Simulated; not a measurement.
## CaMn2P2: band structure with PBEsol

**The experiment to reproduce.**

“First-order transitions at the Neel temperatures of trigonal SrMn2P2 and CaMn2P2 single crystals containing corrugated-honeycomb Mn sublattices”, 2021, arxiv:2105.02394 reports, for a bulk crystal of CaMn2P2: band gap 0.088 ± 0.001 eV (from transport).

CaMn2P2:

```
Mn Ca P
1.0
     3.79455    0.00000    0.00000
    -1.89728    3.28618    0.00000
     0.00000    0.00000    6.78174
Mn Ca P
2 1 2
Direct
  0.66667 0.33333 0.38335
  0.33333 0.66667 0.61665
  0.00000 0.00000 0.00000
  0.33333 0.66667 0.28199
  0.66667 0.33333 0.71801
```

The cell is a database's computed one.

```yaml
Program: an electronic-structure code
Task: band structure
Functional: PBEsol
Potentials_or_basis: built-in PAW
Cutoff: "420 eV (not typed: the program's choice for these potentials)"
k_mesh: 8 × 8 × 4
Occupations: fermi-dirac, width 0.05 eV
Spin: collinear spin, ferromagnetic start
Starting_moments: "[4.0, 4.0, 0.0, 0.0, 0.0] μB"
Path: "[[\"G\", \"M\", \"K\", \"G\", \"A\", \"L\", \"H\", \"A\"], [\"L\", \"M\"], [\"K\", \"H\"]]"
Points_for_each_segment_of_the_path: 14
```

| Property | Result |
| --- | --- |
| Pressure | -5.2 GPa |
| Largest force | 0.317 eV/Å |
| Band gap on the k mesh | none (metal or under the smearing width) |
| Net moment | 3.74 μB per cell |
| Absolute moment | 4.23 μB per cell |
| Site moments | Mn +1.80; Ca -0.00; P -0.07 μB |

Forces on the atoms (eV/Å):
```
Mn   0.000  0.000  0.165
Mn   0.000  0.000 -0.165
Ca   0.000  0.000  0.000
P    0.000  0.000  0.317
P    0.000  0.000 -0.317
```

Stress tensor (GPa, compression positive):
```
-5.10  0.00  0.00
 0.00 -5.10  0.00
 0.00  0.00 -5.26
```

Levels at the corners of the path, in eV from the Fermi level:
Spin up:
```tsv
point	band 25	band 26	band 27	band 28	band 29	band 30
Γ	-0.71	1.45	1.45	2.01	2.47	2.81
M	-0.87	-0.82	-0.74	-0.59	0.21	1.55
K	-1.42	-0.80	-0.80	-0.09	-0.09	1.47
Γ	-0.71	1.45	1.45	2.01	2.47	2.81
A	-0.80	0.53	1.56	1.56	2.21	2.21
L	-0.89	-0.88	-0.80	-0.38	1.04	1.96
H	-1.48	-0.87	-0.87	0.35	0.35	1.17
A	-0.80	0.53	1.56	1.56	2.21	2.21
L	-0.89	-0.88	-0.80	-0.38	1.04	1.96
M	-0.87	-0.82	-0.74	-0.59	0.21	1.55
K	-1.42	-0.80	-0.80	-0.09	-0.09	1.47
H	-1.48	-0.87	-0.87	0.35	0.35	1.17
```
Spin down:
```
point  band 20  band 21  band 22  band 23  band 24  band 25  band 26  band 27
    Γ    -2.91    -0.70    -0.70     0.55     0.83     0.83     2.18     2.44
    M    -2.37    -1.17    -0.93    -0.35     0.21     0.33     0.67     0.87
    K    -2.89    -1.40    -0.82    -0.17    -0.17     0.36     0.75     0.75
    Γ    -2.91    -0.70    -0.70     0.55     0.83     0.83     2.18     2.44
    A    -2.78    -0.52    -0.52     0.63     0.63     0.66     1.23     2.10
    L    -2.53    -0.99    -0.91    -0.40    -0.20     0.57     0.66     1.02
    H    -2.75    -1.29    -0.80    -0.40    -0.40     0.26     0.91     0.91
    A    -2.78    -0.52    -0.52     0.63     0.63     0.66     1.23     2.10
    L    -2.53    -0.99    -0.91    -0.40    -0.20     0.57     0.66     1.02
    M    -2.37    -1.17    -0.93    -0.35     0.21     0.33     0.67     0.87
    K    -2.89    -1.40    -0.82    -0.17    -0.17     0.36     0.75     0.75
    H    -2.75    -1.29    -0.80    -0.40    -0.40     0.26     0.91     0.91
```

Run time: 45 s on 2 threads of Intel(R) Xeon(R) Processor @ 2.50GHz (Skylake/Cascade Lake), on a shared host, peak memory 0.63 GiB.

Against the measured gap of CaMn2P2, 0.088 eV (from transport; “First-order transitions at the Neel temperatures of trigonal SrMn2P2 and CaMn2P2 single crystals containing corrugated-honeycomb Mn sublattices”, 2021, arxiv:2105.02394), the calculated 0.00 eV is off by -0.09 eV. The value is that of PBEsol on a finite k mesh, which can miss the band edges, without temperature or zero-point motion. Semilocal functionals fall short of measured gaps as a rule. The run's magnetic order (collinear spin, ferromagnetic start) needn't be the measured crystal's. The cell is a database's relaxed one, not the measured one, which moves gaps too.

Caveat: only a ferromagnetic start was run, and an antiferromagnetic order may lie lower in energy; the PAW data sets come from PBE, with cores solved anew for the run's functional, which leaves a small shift of forces and pressure.
